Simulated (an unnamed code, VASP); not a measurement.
## One calculation of Cr, two programs

```
CELL_PARAMETERS angstrom
-1.44195 1.44195 1.32659
1.44195 -1.44195 1.32659
1.44195 1.44195 -1.32659
ATOMIC_POSITIONS crystal
Cr 0.00000 0.00000 0.00000
```

Change from the starting cell: strain +0.000 along x and y, -0.080 along z, atoms carried along.

Alike in both runs: task single point; functional PBE; k mesh 24 × 24 × 24; occupations gaussian, width 0.15 eV; no spin polarisation.

|  | VASP | unnamed code |
| --- | --- | --- |
| version | VASP 6.6.1 | unnamed code |
| potentials or method | VASP PAW PBE potentials, release 64 (Cr_pv) | scalar-relativistic, plane waves, PAW |
| plane-wave cutoff (eV) | 520 | 420 |
| valence electrons in the cell | 12 | 14 |

```csv
,VASP,unnamed code,unnamed code less VASP
gap on the k mesh at the Fermi level (eV),none,none,-
pressure (GPa),13.9,14.3,+0.46
largest component of the traceless stress (GPa),21.57,21.74,+0.170
```

A gap of «none» marks a metal or a gap that the smearing closes. With one functional, cell and mesh, what is left measures potentials, basis and numerics. The two sets of potentials don't hold the same shells in valence.

Caveats: the run has no spin polarisation. Spin polarisation is off, so any magnetic state and its effect on volume and gap are missing.

How long it took:

|  | VASP | unnamed code |
| --- | --- | --- |
| wall time | not given | 6 s |
| run on | 1 core | 1 thread |
| processor | Intel Xeon 6975P-C (Granite Rapids) | Arm Neoverse V2 |
| launch command | `mpirun -np 1 vasp_std > vasp.out` | `dft run input.yaml --threads 1 --pin off --max-ram 2560MiB --backend cpu --events-out ev --progress --plain --runs-dir out` |

Each run was timed once on a host shared with other jobs, which can slow it. A time includes anything else that the run computed. The unnamed code was a development build.
